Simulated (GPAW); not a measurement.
Runs of GPAW 26.7.0 on TiC. Symmetry: Fm-3m, No. 225, cubic system. Conventional cell: a = 4.331 Å, b = 4.331 Å, c = 4.331 Å, α = 90.00°, β = 90.00°, γ = 90.00°. Ti (site symmetry m-3m) is surrounded by 6 C at 2.17 Å. C (site symmetry m-3m) is surrounded by 6 Ti at 2.17 Å. The cell is a database's computed one.

```tsv
task	level	potentials or basis	cell	k mesh	smearing	band path	band points	optimizer	fmax	max steps	gap on the mesh (eV)	pressure (GPa)	relaxed volume (Å³/atom)
band structure	r2SCAN	GPAW PAW data sets (gpaw-data 1.2.1), pw	as given	11 × 11 × 11	fermi-dirac 0.05 eV	GXWKGLUWLK,UX	80	-	-	-	-	(a)	-
single point	PBE	GPAW PAW data sets (gpaw-data 1.2.1), pw	as given	11 × 11 × 11	gaussian 0.029 eV	-	-	-	-	-	none	0.9	-
single point	PBE	GPAW PAW data sets (gpaw-data 1.2.1), pw	as given	11 × 11 × 11	gaussian 0.026 eV	-	-	-	-	-	none	0.9	-
relaxation of cell and atoms	LDA	the program's PAW data sets (release 1.2.1) made for this functional, pw	relaxed	11 × 11 × 11	fermi-dirac 0.05 eV	-	-	LBFGS	0.05 eV/Å	40	none	0.4	9.69
single point	PBEsol	PAW data sets generated in the run's folder for this functional, pw	as given	11 × 11 × 11	fermi-dirac 0.05 eV	-	-	-	-	-	none	-5.9	-
relaxation of cell and atoms	PBEsol+D4	PAW data sets generated in the run's folder for this functional, pw	relaxed	11 × 11 × 11	fermi-dirac 0.05 eV	-	-	BFGS	0.02 eV/Å	60	none	0.2	(b)
relaxation of cell and atoms	PBEsol+D3(BJ)+ATM	PAW data sets generated in the run's folder for this functional, pw	relaxed	11 × 11 × 11	fermi-dirac 0.05 eV	-	-	BFGS	0.02 eV/Å	60	none	0.0	9.73
```

Alike in all rows: no spin polarisation; cutoff (eV) 800.

Q: Estimate the missing entries.

A: (a) 0.3; (b) 9.82.

Caveats: the real-space grid changes only in steps as the cell moves (some runs); pairwise dispersion overbinds metals, which lowers pressure and volume (some runs); the PAW data sets were made with another functional, which shifts forces and pressure a little (some runs).

A k mesh can miss the band edges.

A gap of «none» marks a metal or a gap under the smearing width.

Not every run made on this cell is shown here.

Time and hardware: 7 timed runs behind this (inputs of 2 atoms) took 18 s to 1.8 min of wall time each (median 50 s), on one thread of Arm Neoverse V1 or Intel Xeon Platinum 8259CL (Skylake/Cascade Lake). Of these: PBEsol single point, 21 s; PBE single point (2 runs), 18 to 36 s each; LDA cell relaxation, 50 s; r2SCAN band structure, 81 s; PBEsol+D4 cell relaxation, 1.8 min. This isn't a like-for-like benchmark. The hosts were shared, so the times are rough.
